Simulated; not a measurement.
Runs of the program on LuSi2Rh2. Symmetry: I4/mmm, No. 139, tetragonal system. Conventional cell: a = 4.005 Å, b = 4.005 Å, c = 9.830 Å, α = 90.00°, β = 90.00°, γ = 90.00°. Around Lu (site symmetry 4/mmm) lie 10 Si at 3.14 to 3.56 Å and 8 Rh at 3.17 Å. Rh (site symmetry -4m2) has 4 Si at 2.29 Å as nearest neighbours. Around Si (site symmetry 4mm) lie 4 Rh at 2.29 Å.

```csv
level,gap on the mesh (eV),pressure (GPa),relaxed volume (Å³/atom),largest force (eV/Å)
BLYP+D4,none,0.0,15.75,-
BLYP+D3(BJ),-,0.0,15.56,-
revPBE+D3(BJ),none,0.0,(a),0.01
revPBE+D4,-,0.0,15.49,0.01
```

Alike in all rows: task relaxation of cell and atoms; potentials or basis built-in PAW; no spin polarisation; cell relaxed; k mesh 9 × 9 × 9; cutoff (eV) 420; smearing fermi-dirac 0.05 eV.

**Question.** Fill in the values left out.

**Answer.** (a) 15.37.

Caveats: the plane-wave basis is chosen anew once the cell has moved, so the energies of steps on either side of that aren't comparable; the PAW data sets come from PBE, with cores solved anew for the run's functional, which leaves a small shift of forces and pressure; pairwise dispersion overbinds metals, which lowers pressure and volume (some runs).

A k mesh can miss the band edges, and the runs leave out spin-orbit coupling on Lu, Rh.

A gap of «none» marks a metal or a gap under the smearing width.

Runs at the PBE level aren't shown here.

Wall time of the runs with 5 atoms in the input: BLYP+D3(BJ) cell relaxation, 23 s; revPBE+D4 cell relaxation, 24 s; revPBE+D3(BJ) cell relaxation, 31 s; BLYP+D4 cell relaxation, 35 s. They ran on 2 threads of AMD EPYC 9R14 (Zen 4). Each time covers all that its run computed. The hosts were shared, and the program was a development build.
